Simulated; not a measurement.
# BN: a one-atom displacement scan

The task, for BN: measure how stiffly atom 1 (B) is held.

Computed with an electronic-structure code (DFT PBE, scalar-relativistic, plane waves, PAW, unless a step's input says otherwise).

2 further runs of the same task are left out: 2 set aside as unsound or not needed. Runs told in other sessions of the task aren't counted.

## (1) The structure to begin with

It takes space group P6_3/mmc (No. 194, hexagonal). Conventional cell: a = 2.512 Å, b = 2.512 Å, c = 8.344 Å, α = 90.00°, β = 90.00°, γ = 120.00°. B (site symmetry -6m2) is surrounded by 3 N at 1.45 Å. N (site symmetry -6m2) has 3 B at 1.45 Å in its first shell of neighbours.

As a file:

```cif
data_structure
_symmetry_space_group_name_H-M 'P 1'
_symmetry_Int_Tables_number 1
_cell_length_a 2.5122
_cell_length_b 2.5122
_cell_length_c 8.3437
_cell_angle_alpha 90.000
_cell_angle_beta 90.000
_cell_angle_gamma 120.000
_cell_volume 45.60
loop_
_atom_site_label
_atom_site_type_symbol
_atom_site_fract_x
_atom_site_fract_y
_atom_site_fract_z
_atom_site_occupancy
B1 B 0.33333 0.66667 0.25000 1
B2 B 0.66667 0.33333 0.75000 1
N1 N 0.33333 0.66667 0.75000 1
N2 N 0.66667 0.33333 0.25000 1
```

It is the result of an earlier relaxation at this level (volume 11.40 Å³/atom; gap on the mesh: 4.40 eV).

## (2) Zero of energy

Reference values: F = -1084.8611 eV; pressure 0.01 GPa; largest force 0.000 eV/Å; gap on the mesh 4.40 eV. It was computed beforehand with the settings of the runs below.

## (3) The scan: a one-atom displacement scan

Atom 1 (B) is moved by x along the Cartesian unit vector (0.707, 0.707, 0.000); the cell and all other atoms stay fixed. Forces below are components along that vector, summed over the moved atoms. In a periodic cell its images move with it.

## (4) x = -0.600 Å

input.yaml

```yaml
crystal:
  lattice:
    - [2.5121751215, 0.0, 0.0]
    - [-1.2560875608, 2.175607474, 0.0]
    - [0.0, 0.0, 8.3436910039]
  atoms:
    - { symbol: B, position: [0.0669454381, 0.4716571929, 0.25] }
    - { symbol: B, position: [0.6666666667, 0.3333333333, 0.75] }
    - { symbol: "N", position: [0.3333333333, 0.6666666667, 0.75] }
    - { symbol: "N", position: [0.6666666667, 0.3333333333, 0.25] }
basis:
  ecutwfc: 420
kpoints:
  mp_grid: { grid: [12, 12, 4] }
hamiltonian:
  xc: pbe
scf:
  occupations: { method: gaussian, width: 0.05 }
output:
  forces: true
  stress: true
  eigenvalues: true
```

The run is started by

```sh
$ dft run input.yaml --threads 1 --pin off --max-ram 2560MiB --backend cpu --events-out ev --progress --plain --runs-dir out
```

## (5) At x = 0.400 Å

Changes to input.yaml since step 4:

```diff
@@ -6,3 +6,3 @@
   atoms:
-    - { symbol: B, position: [0.0669454381, 0.4716571929, 0.25] }
+    - { symbol: B, position: [0.5109252635, 0.7966729825, 0.25] }
     - { symbol: B, position: [0.6666666667, 0.3333333333, 0.75] }
```

## (6) x = -0.200 Å

Changes to input.yaml since step 5:

```diff
@@ -6,3 +6,3 @@
   atoms:
-    - { symbol: B, position: [0.5109252635, 0.7966729825, 0.25] }
+    - { symbol: B, position: [0.2445373683, 0.6016635087, 0.25] }
     - { symbol: B, position: [0.6666666667, 0.3333333333, 0.75] }
```

## (7) Point x = 0.600 Å

Changes to input.yaml since step 6:

```diff
@@ -6,3 +6,3 @@
   atoms:
-    - { symbol: B, position: [0.2445373683, 0.6016635087, 0.25] }
+    - { symbol: B, position: [0.5997212285, 0.8616761405, 0.25] }
     - { symbol: B, position: [0.6666666667, 0.3333333333, 0.75] }
@@ -22 +22,5 @@
   eigenvalues: true
+  write_density: true
+  write_potential: true
+  elf: true
+  volumetric_format: npy
```

## (8) At x = -0.400 Å

Changes to input.yaml since step 7:

```diff
@@ -6,3 +6,3 @@
   atoms:
-    - { symbol: B, position: [0.5997212285, 0.8616761405, 0.25] }
+    - { symbol: B, position: [0.1557414032, 0.5366603508, 0.25] }
     - { symbol: B, position: [0.6666666667, 0.3333333333, 0.75] }
@@ -22,5 +22 @@
   eigenvalues: true
-  write_density: true
-  write_potential: true
-  elf: true
-  volumetric_format: npy
```

## (9) At x = 0.200 Å

Changes to input.yaml since step 8:

```diff
@@ -6,3 +6,3 @@
   atoms:
-    - { symbol: B, position: [0.1557414032, 0.5366603508, 0.25] }
+    - { symbol: B, position: [0.4221292984, 0.7316698246, 0.25] }
     - { symbol: B, position: [0.6666666667, 0.3333333333, 0.75] }
```

## (10) Point x = 0.500 Å

Changes to input.yaml since step 9:

```diff
@@ -6,3 +6,3 @@
   atoms:
-    - { symbol: B, position: [0.4221292984, 0.7316698246, 0.25] }
+    - { symbol: B, position: [0.555323246, 0.8291745615, 0.25] }
     - { symbol: B, position: [0.6666666667, 0.3333333333, 0.75] }
```

## (11) At x = 0.300 Å

Changes to input.yaml since step 10:

```diff
@@ -6,3 +6,3 @@
   atoms:
-    - { symbol: B, position: [0.555323246, 0.8291745615, 0.25] }
+    - { symbol: B, position: [0.4665272809, 0.7641714036, 0.25] }
     - { symbol: B, position: [0.6666666667, 0.3333333333, 0.75] }
```

## (12) Point x = 0.100 Å

Changes to input.yaml since step 11:

```diff
@@ -6,3 +6,3 @@
   atoms:
-    - { symbol: B, position: [0.4665272809, 0.7641714036, 0.25] }
+    - { symbol: B, position: [0.3777313159, 0.6991682456, 0.25] }
     - { symbol: B, position: [0.6666666667, 0.3333333333, 0.75] }
@@ -22 +22,5 @@
   eigenvalues: true
+  write_density: true
+  write_potential: true
+  elf: true
+  volumetric_format: npy
```

(Steps that only read results are left out.)

Before running it: what results should come out?

The runs gave:

| quantity | value |
| --- | --- |
| force constant along x, from the points at -0.200, 0 and 0.100 Å | 41.46 eV/Å² |

What this shows: The restoring force grows by 41.46 eV/Å per Å near the site; for the mass of B against a rigid frame that is a vibration of about 1021 cm⁻¹. The step of 0.20 Å is wide, so anharmonic terms mix in. No sampled point lies below the undisturbed cell. The well is lopsided: x = -0.600 Å costs 15706 meV against 4119 meV on the other side, and the dearer side brings atoms closer together. The gap on the mesh stays between 1.79 and 4.40 eV. Where forces pass 15 eV/Å atoms stand far too close, the PAW spheres overlap strongly and those numbers are rough.

**Sources of the measured values.**

Q: Is the gap direct or indirect, and at what energy does it appear?

A: In bulk crystals it is indirect. Photoluminescence at 8 K from crystals grown at high pressure and temperature shows phonon-assisted lines at 5.76, 5.79, 5.86 and 5.89 eV, which the authors take as proof of an indirect gap [3]. Reflectance of a bulk crystal at 10 K has a maximum at 6.1 eV, assigned to direct excitons [6]. A film laid down on sapphire by pulsed laser deposition absorbs most strongly near 214 nm at room temperature, and a Tauc plot was read as a direct gap of about 5.95 eV [8]. That reading is doubtful as a band gap, since the Tauc construction assumes band-to-band absorption without excitonic effects and the edge here is strongly excitonic. An exciton lies below the quasiparticle gap of its own kind, direct or indirect, by its binding energy, some tenths of an eV, and the phonon-assisted lines lie lower still by the energy of the emitted phonon.

Q: How wide are the valence bands?

A: Angle-resolved photoemission at 25 K, on a bulk-like flake exfoliated onto Nb-doped TiO₂, gives 6.8 eV for the π band and 19.4 eV for the π and σ bands together [5].

Q: What are the zone-centre phonon frequencies?

A: The high-frequency in-plane E₂g Raman mode lies at 1366.6 ± 0.2 cm⁻¹ as a mean over six bulk crystals [1], and at 1365.46 ± 0.04 cm⁻¹ in a floating-zone crystal of natural isotopic composition at 295 K [2]. The difference of 1.1 cm⁻¹ exceeds both stated errors and may come from spectrometer calibration. The interlayer shear mode of the same floating-zone crystal is at 51.78 ± 0.09 cm⁻¹ [2]. The infrared-active in-plane E₁u TO mode, fitted to room-temperature reflectance of three epitaxial films on sapphire between 8 and 60 nm thick, falls between 1367.15 and 1368.66 cm⁻¹ [7]; strain may contribute to this spread.

Q: How strongly do the layers bind?

A: Force microscopy on small mesas in ambient air at room temperature gives a cohesion energy of 0.326 ± 0.026 J/m² when the layers are pulled apart and 0.372 ± 0.015 J/m² when they are sheared [4]. The authors suggest that a little friction raises the shear result [4]. The first value is therefore the better one to set beside a calculated interlayer binding energy.

Q: What does pressure do?

A: Earlier work quoted in [3] found that the absorption edge moves down by 36 ± 1 meV/GPa up to 2.3 GPa. Other earlier measurements, also quoted there, show the high- and low-frequency E₂g modes rising by about 4 and 5 cm⁻¹/GPa between 0 and 11 GPa, and place the change to wurtzite BN near 13 GPa [3]. That pressure probably marks a kinetic onset on compression, so it is not a test of the enthalpy crossing between the two phases.

Sources

[1] "Raman Signature and Phonon Dispersion of Atomically Thin Boron Nitride" (2020, arXiv:2008.01656)
[2] "Growth of hexagonal BN crystals by traveling-solvent floating zone" (2024, arXiv:2412.17195)
[3] "Spontaneous emission of color centers at 4eV in hexagonal boron nitride under hydrostatic pressure" (2019, arXiv:1905.07985)
[4] "Direct measurements of interfacial adhesion in 2D materials and van der Waals heterostructures in ambient air" (2020, doi:10.1038/s41467-020-19411-7)
[5] "Electronic Structure of Exfoliated and Epitaxial Hexagonal Boron Nitride" (2018, arXiv:1807.11252)
[6] "Direct band-gap crossover in epitaxial monolayer boron nitride" (2019, doi:10.1038/s41467-019-10610-5)
[7] "Temperature induced giant shift of phonon energy in epitaxial boron nitride layers" (2022, arXiv:2204.12905)
[8] "Unidirectional domain growth of hexagonal boron nitride thin films" (2022, arXiv:2208.09469)

Timing: 10 of the runs behind this (PBE single point; inputs of 4 atoms) took 0.97 to 7 s of wall time each (median 5.1 s), on one thread of Intel Xeon 6975P-C (Granite Rapids). The hosts were shared with other jobs. The program was a development build.
